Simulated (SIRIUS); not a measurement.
AgI under changes of volume

One of the cells (34.580 Å³/atom); the others are scaled copies at fixed shape and fractional positions:

```
CELL_PARAMETERS angstrom
0.00000 3.25793 3.25793
3.25793 0.00000 3.25793
3.25793 3.25793 0.00000
ATOMIC_POSITIONS crystal
I 0.75000 0.75000 0.75000
Ag 0.00000 0.00000 0.00000
```


```yaml
Program: SIRIUS 7.12.0
Functional: PBEsol
Potentials_or_basis: PseudoDojo 0.4.1 PBEsol standard (scalar relativistic)
Cutoff: 1127 eV
Density_cutoff: 4507 eV
k_mesh: 7 × 7 × 7
Occupations: fermi-dirac, width 0.05 eV
Spin: no spin polarisation
```

```tsv
volume (Å³/atom)	energy over the lowest point (meV/atom)	pressure (GPa)	gap on the mesh (eV)
31.868	?	?	?
32.546	3.74	1.2	1.19
33.224	0.00	0.4	1.20
34.580	1.69	-0.9	1.20
35.258	6.40	-1.4	1.20
35.936	13.24	-1.9	1.21
```

Question: What does the run at 31.868 Å³/atom give?

Answer: Energy over the lowest point 11.11 meV/atom; pressure 2.2 GPa; gap on the mesh 1.19 eV.

Worked out: A Birch-Murnaghan fit of order 3 (a polynomial in V^(-2/3)) to the other rows has its minimum at 33.69 Å³/atom with B0 = V·E''(V) = 34 GPa and B' = 5.5. It gives 11.12 meV/atom at 31.868 Å³/atom, against the run's 11.11, and -dE/dV = 2.2 GPa, against 2.2. A straight line through the other rows of the gap, of slope 0.146 eV per unit of ln V, extrapolates to 1.19 eV, against the run's 1.19.

Energies are extrapolated to zero smearing.

Caveats: spin-orbit coupling is left out, which moves the levels of the heavy elements; an odd mesh through Γ misses points on the zone boundary, where band edges often lie.

Run times: 6 timed runs behind this (PBEsol single point; inputs of 2 atoms) needed 2.3 to 2.9 min of wall time each (median 2.7 min), on one thread of Intel Xeon at 2.5 GHz (Skylake/Cascade Lake). The hosts were shared with other jobs.
